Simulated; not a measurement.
**LaRuSi (LaSiRu-type): a single-point run**

The task is a single-point run on LaRuSi (LaSiRu-type). The structure is shown as the input types it.

Computed with an electronic-structure code (DFT PBE, scalar-relativistic, plane waves, PAW, unless a step's input says otherwise).

### Step 1. The structure to begin with

It takes space group P4/nmm (No. 129, tetragonal). The conventional cell has a = 4.253 Å, b = 4.253 Å, c = 7.181 Å, α = 90.00°, β = 90.00°, γ = 90.00°. Around La (site symmetry 4mm) lie 4 Ru at 3.11 Å and 5 Si at 3.20 to 3.46 Å. Si (site symmetry 4mm) has 4 Ru at 2.44 Å and 5 La at 3.20 to 3.46 Å as nearest neighbours. Ru (site symmetry -4m2) has 4 Si at 2.44 Å as nearest neighbours.

Structure file:

```
La Si Ru
1.0
     4.25306    0.00000    0.00000
     0.00000    4.25306    0.00000
     0.00000    0.00000    7.18102
La Si Ru
2 2 2
Direct
  0.50000 0.00000 0.68393
  0.00000 0.50000 0.31607
  0.50000 0.00000 0.16540
  0.00000 0.50000 0.83460
  0.00000 0.00000 0.00000
  0.50000 0.50000 0.00000
```

### Step 2. The run

Contents of input.yaml:

```yaml
crystal:
  lattice:
    - [4.2530565164, 0.0, 0.0]
    - [0.0, 4.2530565164, 0.0]
    - [0.0, 0.0, 7.1810227172]
  atoms:
    - { symbol: La, position: [0.5, 0.0, 0.6839251089] }
    - { symbol: La, position: [0.0, 0.5, 0.3160748911] }
    - { symbol: Si, position: [0.5, 0.0, 0.1654047687] }
    - { symbol: Si, position: [0.0, 0.5, 0.8345952313] }
    - { symbol: Ru, position: [0.0, 0.0, 0.0] }
    - { symbol: Ru, position: [0.5, 0.5, 0.0] }
basis:
  ecutwfc: 420
  ecutrho_ratio: 1
kpoints:
  mp_grid: { grid: [8, 8, 4] }
hamiltonian:
  xc: pbe
scf:
  occupations: { method: gaussian, width: 0.05 }
  max_iter: 80
output:
  forces: true
  stress: true
```

On the command line:

```sh
> dft run input.yaml --threads 4 --pin off --max-ram 8192MiB --backend cpu --events-out ev --progress --plain --runs-dir out
```

**Question.** How will this run end, and is anything wrong with its input?

The run converged and reported no error, with warnings (cutoff below recommended). Its log warns: «basis.ecutrho_ratio = 1 (ecutrho = 420 eV) is below the records' recommended 1680 eV»

In the input, basis.ecutrho_ratio is 1. The grid or cutoff for the density and potential is too coarse for the wavefunction basis: a density holds Fourier components up to twice the waves' wavevector.

To check: set basis.ecutrho_ratio to 4.

Timing: of two timed runs behind this (inputs of 6 atoms), the shorter needed 5.2 s of wall time and the longer 33 s, on 4 threads of Arm Neoverse V1. Of these: PBE single point, 33 s. The hosts were shared, and the program was a development build.
